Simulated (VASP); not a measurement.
# GdS (Fm-3m) in VASP: equation of state

How stiff is GdS in PBE, and what volume does it want? The cell is scaled to several volumes.

All numbers are computed with VASP 6.6.1; they aren't measurements. Logs are shortened: lines on timing, memory, paths and dates and some standing lists are left out, and cuts for length are marked.

## Step 1: Starting point

It takes space group Fm-3m (No. 225, cubic). Conventional cell: a = 5.591 Å, b = 5.591 Å, c = 5.591 Å, α = 90.00°, β = 90.00°, γ = 90.00°. Gd (site symmetry m-3m) is surrounded by 6 S at 2.80 Å. S (site symmetry m-3m) has 6 Gd at 2.80 Å as nearest neighbours.

The cell comes from a database or a generator and needn't be the stable form of this composition.

## Step 2: Equation of state, PBE, collinear spin, ferromagnetic start, 20.54 Å³/atom (volume scaled by 0.94)

Contents of INCAR:

```
SYSTEM = GdS
PREC = Accurate
ENCUT = 520
EDIFF = 1E-7
ISMEAR = -1
SIGMA = 0.05
LREAL = .FALSE.
LASPH = .TRUE.
NELM = 100
ALGO = Normal
ISIF = 2
LWAVE = .FALSE.
LCHARG = .FALSE.
ISPIN = 2
MAGMOM = 7 0
LORBIT = 11
LMAXMIX = 6
GGA = PE
NBANDS = 23
```

Contents of KPOINTS:

```
Automatic mesh
0
G
  8 8 8
  0 0 0
```

Contents of POSCAR:

```
GdS
1.0
    0.0000000000      2.7385293546      2.7385293546
    2.7385293546      0.0000000000      2.7385293546
    2.7385293546      2.7385293546      0.0000000000
Gd S
1 1
Direct
    0.0000000000      0.0000000000      0.0000000000
    0.5000000000      0.5000000000      0.5000000000
```

Potentials or basis: VASP PAW PBE potentials, release 64 (Gd, S).

The run is started by

```bash
$ cat potpaw_PBE.64/Gd/POTCAR potpaw_PBE.64/S/POTCAR > POTCAR
$ mpirun -np 1 vasp_std > vasp.out
```

OUTCAR:

```text
SYSTEM = GdS
   PREC = Accurate
   ENCUT = 520
   EDIFF = 1E-7
   ISMEAR = -1
   LREAL = .FALSE.
   LASPH = .TRUE.
   NELM = 100
   ISIF = 2
   ISPIN = 2
   LORBIT = 11
   GGA = PE

 ion  position               nearest neighbor table
   1  0.000  0.000  0.000-   2 2.74   2 2.74   2 2.74   2 2.74   2 2.74   2 2.74
   2  0.500  0.500  0.500-   1 2.74   1 2.74   1 2.74   1 2.74   1 2.74   1 2.74

  LATTYP: Found a face centered cubic cell.
 ALAT       =     5.4770587092

  Lattice vectors:

 A1 = (   0.0000000000,   2.7385293546,   2.7385293546)
 A2 = (   2.7385293546,   0.0000000000,   2.7385293546)
 A3 = (   2.7385293546,   2.7385293546,   0.0000000000)

Analysis of symmetry for initial positions (statically):
=====================================================================
 Subroutine PRICEL returns:
 Original cell was already a primitive cell.

 Routine SETGRP: Setting up the symmetry group for a
 face centered cubic supercell.

 Subroutine GETGRP returns: Found 48 space group operations
 (whereof 48 operations were pure point group operations)
 out of a pool of 48 trial point group operations.

The static configuration has the point symmetry O_h .

Analysis of symmetry for dynamics (positions and initial velocities):
=====================================================================
 Subroutine PRICEL returns:
 Original cell was already a primitive cell.

 Routine SETGRP: Setting up the symmetry group for a
 face centered cubic supercell.

 Subroutine GETGRP returns: Found 48 space group operations
 (whereof 48 operations were pure point group operations)
 out of a pool of 48 trial point group operations.

The dynamic configuration has the point symmetry O_h .

Analysis of structural, dynamic, and magnetic symmetry:
=====================================================================
 Subroutine PRICEL returns:
 Original cell was already a primitive cell.

 Routine SETGRP: Setting up the symmetry group for a
 face centered cubic supercell.

 Subroutine GETGRP returns: Found 48 space group operations
 (whereof 48 operations were pure point group operations)
 out of a pool of 48 trial point group operations.

The overall configuration has the point symmetry O_h .

 Subroutine INISYM returns: Found 48 space group operations
 (whereof 48 operations are pure point group operations),
 and found     1 'primitive' translations

----------------------------------------------------------------------------------------

                                     Primitive cell

  volume of cell :      41.0754

  direct lattice vectors                    reciprocal lattice vectors
     0.000000000  2.738529355  2.738529355    -0.182579748  0.182579748  0.182579748
     2.738529355  0.000000000  2.738529355     0.182579748 -0.182579748  0.182579748
     2.738529355  2.738529355  0.000000000     0.182579748  0.182579748 -0.182579748

  length of vectors
     3.872865354  3.872865354  3.872865354     0.316237400  0.316237400  0.316237400

  position of ions in fractional coordinates (direct lattice)
     0.000000000  0.000000000  0.000000000
     0.500000000  0.500000000  0.500000000

  ion indices of the primitive-cell ions
   primitive index   ion index
                 1           1
                 2           2

----------------------------------------------------------------------------------------

 KPOINTS: Automatic mesh

Automatic generation of k-mesh.
 Grid dimensions read from file:
 generate k-points for:    8    8    8

 Generating k-lattice:

  Cartesian coordinates                     Fractional coordinates (reciprocal lattice)
    -0.022822469  0.022822469  0.022822469     0.125000000  0.000000000  0.000000000
     0.022822469 -0.022822469  0.022822469     0.000000000  0.125000000  0.000000000
     0.022822469  0.022822469 -0.022822469     0.000000000  0.000000000  0.125000000

  Length of vectors
     0.039529675  0.039529675  0.039529675

  Shift w.r.t. Gamma in fractional coordinates (k-lattice)
     0.000000000  0.000000000  0.000000000

[... 55 lines left out ...]
      1     -38.6500      1.00000
      2     -16.3457      1.00000
      3     -16.3457      1.00000
      4     -16.2620      1.00000
      5      -7.4866      1.00000
      6       0.9628      1.00000
[... 15 lines left out ...]
     22      15.7215      0.00000
     23      15.9038      0.00000
 Fermi energy:         6.5175888425

 spin component 2

 k-point     1 :       0.0000    0.0000    0.0000
  band No.  band energies     occupation
      1     -35.6655      1.00000
      2     -13.9199      1.00000
      3     -13.9199      1.00000
      4     -13.9199      1.00000
      5      -8.3742      1.00000
      6       3.0874      1.00000
[... 15 lines left out ...]
     22      14.2364      0.00000
     23      21.0159      0.00000

 k-point     2 :       0.1250    0.0000    0.0000
  band No.  band energies     occupation
      1     -35.6595      1.00000
      2     -14.0663      1.00000
      3     -13.9276      1.00000
      4     -13.9276      1.00000
      5      -8.1260      1.00000
      6       2.4061      1.00000
[... 15 lines left out ...]
     22      14.9931      0.00000
     23      19.5127      0.00000

 k-point     3 :       0.2500    0.0000    0.0000
  band No.  band energies     occupation
      1     -35.6449      1.00000
      2     -14.3838      1.00000
      3     -13.9459      1.00000
      4     -13.9459      1.00000
      5      -7.5384      1.00000
      6       1.1388      1.00000
[... 15 lines left out ...]
     22      16.3471      0.00000
     23      17.8845      0.00000
[... 625 lines left out ...]
 k-point    28 :      -0.3750    0.5000    0.1250
  band No.  band energies     occupation
      1     -35.6114      1.00000
      2     -14.4346      1.00000
      3     -14.1928      1.00000
      4     -14.1876      1.00000
      5      -7.6354      1.00000
      6       1.8546      1.00000
[... 15 lines left out ...]
     22      15.2305      0.00000
     23      17.9888      0.00000

 k-point    29 :      -0.2500    0.5000    0.2500
  band No.  band energies     occupation
      1     -35.6113      1.00000
      2     -14.3152      1.00000
      3     -14.3152      1.00000
      4     -14.2326      1.00000
      5      -7.4055      1.00000
      6       1.2440      1.00000
[... 15 lines left out ...]
     22      16.1563      0.00000
     23      16.5469      0.00000

------------------------ aborting loop because EDIFF is reached ----------------------------------------

  FORCE on cell =-STRESS in cart. coord.  units (eV):
  Direction    XX          YY          ZZ          XY          YZ          ZX
  --------------------------------------------------------------------------------------
  -------------------------------------------------------------------------------------
  Total        1.7736866      1.7736866      1.7736866      0.0000000      0.0000000      0.0000000
  in kB       69.1839379     69.1839379     69.1839379      0.0000000      0.0000000      0.0000000
  external PRESSURE =      69.1839379 kB  Pullay stress =       0.0000000 kB

 VOLUME and BASIS-vectors are now :
 -----------------------------------------------------------------------------
  energy-cutoff  :      520.00
  volume of cell :       41.08
      direct lattice vectors                 reciprocal lattice vectors
     0.000000000  2.738529355  2.738529355    -0.182579748  0.182579748  0.182579748
     2.738529355  0.000000000  2.738529355     0.182579748 -0.182579748  0.182579748
     2.738529355  2.738529355  0.000000000     0.182579748  0.182579748 -0.182579748

 POSITION                                       TOTAL-FORCE (eV/Angst)
 -----------------------------------------------------------------------------------
      0.00000      0.00000      0.00000         0.000000      0.000000      0.000000
      2.73853      2.73853      2.73853         0.000000      0.000000      0.000000
 -----------------------------------------------------------------------------------
    total drift:                               -0.000000      0.000000      0.000000

  FREE ENERGIE OF THE ION-ELECTRON SYSTEM (eV)
  ---------------------------------------------------
  free  energy   TOTEN  =       -19.9157417943 eV

  energy  without entropy=      -19.9067683041  energy(sigma->0) =      -19.91125505

 total charge

# of ion       s       p       d       f       tot
--------------------------------------------------
    1        2.018   5.621   0.568   7.098  15.305
    2        1.318   2.483   0.000   0.000   3.801
--------------------------------------------------
tot          3.336   8.104   0.568   7.098  19.106

 magnetization (x)

# of ion       s       p       d       f       tot
--------------------------------------------------
    1       -0.008  -0.080   0.034   6.682   6.629
    2       -0.004  -0.026   0.000   0.000  -0.030
--------------------------------------------------
tot         -0.012  -0.105   0.034   6.682   6.599
```

Wall time 76 s (1 thread of Intel Xeon Platinum 8559C (Emerald Rapids), shared host); peak memory 0.22 GiB.

What came out:

```yaml
Free_energy: -19.9157 eV
Pressure: 6.9 GPa
Band_gap_on_the_k_mesh: none (metal or under the smearing width)
Net_moment: 6.75 μB per cell
Site_moments: Gd +6.63; S -0.03 μB
Valence_electrons_inside_the_program's_atomic_spheres: Gd 15.30; S 3.80
```

Caveat: spin-orbit coupling is left out, which moves the levels of the heavy elements; a cell with one magnetic atom can't hold antiferromagnetic order, which such compounds often take; without U or exact exchange the f levels are misplaced, which can close gaps and shift moments and volumes.

## Step 3: Equation of state, PBE, collinear spin, ferromagnetic start, 20.97 Å³/atom (volume scaled by 0.96)

Contents of INCAR:

```
  PREC = Accurate
  ENCUT = 520
  EDIFF = 1E-7
  ISMEAR = -1
  SIGMA = 0.05
  LREAL = False
  LASPH = True
  NELM = 120
  ALGO = Normal
  ISIF = 2
  LWAVE = False
  LCHARG = False
  ISPIN = 2
  MAGMOM = 7 0
  LORBIT = 11
  LMAXMIX = 6
  GGA = PE
  NBANDS = 23
```

Contents of KPOINTS:

```
regular mesh
0
Gamma
  8 8 8
```

Contents of POSCAR:

```
GdS
1.0
    0.0000000000      2.7578154080      2.7578154080
    2.7578154080      0.0000000000      2.7578154080
    2.7578154080      2.7578154080      0.0000000000
Gd S
1 1
Direct
    0.0000000000      0.0000000000      0.0000000000
    0.5000000000      0.5000000000      0.5000000000
```

Potentials or basis: VASP PAW PBE potentials, release 64 (Gd, S).

The run is started by

```bash
$ cat potpaw_PBE.64/Gd/POTCAR potpaw_PBE.64/S/POTCAR > POTCAR
$ mpirun -np 1 vasp_std > vasp.out
```

It took 73 s on 1 thread of Intel Xeon Platinum 8559C (Emerald Rapids), shared host; peak memory 0.22 GiB.

The run converged. Its results:

```
Free energy                                           : -19.9476 eV
Pressure                                              : 4.7 GPa
Band gap on the k mesh                                : none (metal or under the smearing width)
Net moment                                            : 6.75 μB per cell
Site moments                                          : Gd +6.63; S -0.03 μB
Valence electrons inside the program's atomic spheres : Gd 15.29; S 3.79
```

Caveat: spin-orbit coupling is left out, which moves the levels of the heavy elements; a cell with one magnetic atom can't hold antiferromagnetic order, which such compounds often take; without U or exact exchange the f levels are misplaced, which can close gaps and shift moments and volumes.

## Step 4: Equation of state, PBE, collinear spin, ferromagnetic start, 21.41 Å³/atom (volume scaled by 0.98)

INCAR: that of step 3 with these lines changed.

```diff
@@ -7,3 +7,3 @@
   LASPH = True
-  NELM = 120
+  NELM = 100
   ALGO = Normal
```

KPOINTS is that of step 3.

Contents of POSCAR:

```
GdS
1.0
    0.0000000000      2.7768354256      2.7768354256
    2.7768354256      0.0000000000      2.7768354256
    2.7768354256      2.7768354256      0.0000000000
Gd S
1 1
Direct
    0.0000000000      0.0000000000      0.0000000000
    0.5000000000      0.5000000000      0.5000000000
```

The run is started by

```bash
$ cat potpaw_PBE.64/Gd/POTCAR potpaw_PBE.64/S/POTCAR > POTCAR
$ mpirun -np 1 vasp_std > vasp.out
```

It took 89 s on 1 thread of Intel Xeon Platinum 8559C (Emerald Rapids), shared host; peak memory 0.22 GiB.

It converged, with:

```
Free energy                                           : -19.9678 eV
Pressure                                              : 2.6 GPa
Band gap on the k mesh                                : none (metal or under the smearing width)
Net moment                                            : 6.75 μB per cell
Site moments                                          : Gd +6.62; S -0.03 μB
Valence electrons inside the program's atomic spheres : Gd 15.28; S 3.78
```

Caveat: spin-orbit coupling is left out, which moves the levels of the heavy elements; a cell with one magnetic atom can't hold antiferromagnetic order, which such compounds often take; without U or exact exchange the f levels are misplaced, which can close gaps and shift moments and volumes.

## Step 5: Equation of state, PBE, collinear spin, ferromagnetic start, 22.29 Å³/atom (volume scaled by 1.02)

Contents of INCAR:

```
SYSTEM = GdS
ALGO = Normal
EDIFF = 1E-7
ENCUT = 520
GGA = PE
ISIF = 2
ISMEAR = -1
ISPIN = 2
LASPH = .TRUE.
LCHARG = .FALSE.
LMAXMIX = 6
LORBIT = 11
LREAL = .FALSE.
LWAVE = .FALSE.
MAGMOM = 7 0
NBANDS = 23
NELM = 100
PREC = Accurate
SIGMA = 0.05
```

Contents of KPOINTS:

```
k-points
0
G
  8 8 8
  0 0 0
```

Contents of POSCAR:

```
GdS
1.0
    0.0000000000      2.8141128325      2.8141128325
    2.8141128325      0.0000000000      2.8141128325
    2.8141128325      2.8141128325      0.0000000000
Gd S
1 1
Direct
    0.0000000000      0.0000000000      0.0000000000
    0.5000000000      0.5000000000      0.5000000000
```

The run is started by

```bash
$ cat potpaw_PBE.64/Gd/POTCAR potpaw_PBE.64/S/POTCAR > POTCAR
$ mpirun -np 1 vasp_std > vasp.out
```

Wall time 73 s (1 thread of Intel Xeon Platinum 8559C (Emerald Rapids), shared host); peak memory 0.22 GiB.

It converged, with:

* Free energy: -19.9777 eV
* Pressure: -0.8 GPa
* Band gap on the k mesh: none (metal or under the smearing width)
* Net moment: 6.75 μB per cell
* Site moments: Gd +6.62; S -0.03 μB
* Valence electrons inside the program's atomic spheres: Gd 15.26; S 3.77

Caveat: spin-orbit coupling is left out, which moves the levels of the heavy elements; a cell with one magnetic atom can't hold antiferromagnetic order, which such compounds often take; without U or exact exchange the f levels are misplaced, which can close gaps and shift moments and volumes.

## Step 6: Equation of state, PBE, collinear spin, ferromagnetic start, 22.72 Å³/atom (volume scaled by 1.04)

Contents of INCAR:

```
SYSTEM = GdS
ALGO     = Normal         ! electronic algorithm
EDIFF    = 1E-7           ! SCF threshold, eV
ENCUT    = 520            ! plane-wave cutoff, eV
GGA      = PE             ! functional
ISIF     = 2              ! what is computed and relaxed
ISMEAR   = -1             ! smearing method
ISPIN    = 2              ! spin polarisation
LASPH    = .True.         ! aspherical terms in the spheres
LCHARG   = .False.        ! write CHGCAR
LMAXMIX  = 6              ! l up to which the mixer works
LORBIT   = 11             ! projections on sites
LREAL    = .False.        ! projectors in reciprocal space
LWAVE    = .False.        ! write WAVECAR
MAGMOM   = 7 0            ! initial moments
NBANDS   = 23             ! bands
NELM     = 100            ! most SCF steps
PREC     = Accurate       ! precision mode
SIGMA    = 0.05           ! smearing width, eV
```

Contents of KPOINTS:

```
k-points
0
Gamma
  8 8 8
  0 0 0
```

Contents of POSCAR:

```
GdS
1.0
    0.0000000000      2.8323868045      2.8323868045
    2.8323868045      0.0000000000      2.8323868045
    2.8323868045      2.8323868045      0.0000000000
Gd S
1 1
Direct
    0.0000000000      0.0000000000      0.0000000000
    0.5000000000      0.5000000000      0.5000000000
```

Potentials or basis: VASP PAW PBE potentials, release 64 (Gd, S).

The run is started by

```bash
$ cat potpaw_PBE.64/Gd/POTCAR potpaw_PBE.64/S/POTCAR > POTCAR
$ mpirun -np 1 vasp_std > vasp.out
```

It took 70 s on 1 thread of Intel Xeon Platinum 8559C (Emerald Rapids), shared host; peak memory 0.22 GiB.

The run converged. Its results:

* Free energy: -19.9695 eV
* Pressure: -2.3 GPa
* Band gap on the k mesh: none (metal or under the smearing width)
* Net moment: 6.75 μB per cell
* Site moments: Gd +6.62; S -0.03 μB
* Valence electrons inside the program's atomic spheres: Gd 15.25; S 3.76

Caveat: spin-orbit coupling is left out, which moves the levels of the heavy elements; a cell with one magnetic atom can't hold antiferromagnetic order, which such compounds often take; without U or exact exchange the f levels are misplaced, which can close gaps and shift moments and volumes.

## Step 7: Equation of state, PBE, collinear spin, ferromagnetic start, 23.16 Å³/atom (volume scaled by 1.06)

Contents of INCAR:

```
SYSTEM = GdS
ALGO = Normal
EDIFF = 1E-7
ENCUT = 520
GGA = PE
ISIF = 2
ISMEAR = -1
ISPIN = 2
LASPH = .TRUE.
LCHARG = .FALSE.
LMAXMIX = 6
LORBIT = 11
LREAL = .FALSE.
LWAVE = .FALSE.
MAGMOM = 7 0
NBANDS = 23
NELM = 150
PREC = Accurate
SIGMA = 0.05
```

Contents of KPOINTS:

```
k-points
0
G
  8 8 8
  0 0 0
```

Contents of POSCAR:

```
GdS
1.0
    0.0000000000      2.8504279712      2.8504279712
    2.8504279712      0.0000000000      2.8504279712
    2.8504279712      2.8504279712      0.0000000000
Gd S
1 1
Direct
    0.0000000000      0.0000000000      0.0000000000
    0.5000000000      0.5000000000      0.5000000000
```

The run is started by

```bash
$ cat potpaw_PBE.64/Gd/POTCAR potpaw_PBE.64/S/POTCAR > POTCAR
$ mpirun -np 1 vasp_std > vasp.out
```

It took 72 s on 1 thread of Intel Xeon Platinum 8559C (Emerald Rapids), shared host; peak memory 0.22 GiB.

Results (log left out):

- Free energy: -19.9537 eV
- Pressure: -3.6 GPa
- Band gap on the k mesh: none (metal or under the smearing width)
- Net moment: 6.75 μB per cell
- Site moments: Gd +6.61; S -0.03 μB
- Valence electrons inside the program's atomic spheres: Gd 15.24; S 3.75

Caveat: spin-orbit coupling is left out, which moves the levels of the heavy elements; a cell with one magnetic atom can't hold antiferromagnetic order, which such compounds often take; without U or exact exchange the f levels are misplaced, which can close gaps and shift moments and volumes.

## Step 8: Equation of state, PBE, collinear spin, ferromagnetic start

No new run: the results of the series are fitted here.

Results:

```
Equilibrium volume                      : 22.08 Å³/atom
Bulk modulus                            : 82 GPa
Pressure derivative of the bulk modulus : 4.5
```

Energy against volume, from the lowest point:
```csv
volume (Å³/atom),energy (meV/atom)
20.538,30.98
20.975,15.02
21.412,4.93
21.849,0.10
22.286,0.00
22.723,4.09
23.160,11.98
```

Caveat: spin-orbit coupling is left out, which moves the levels of the heavy elements; without U or exact exchange the f levels are misplaced, which can close gaps and shift moments and volumes.
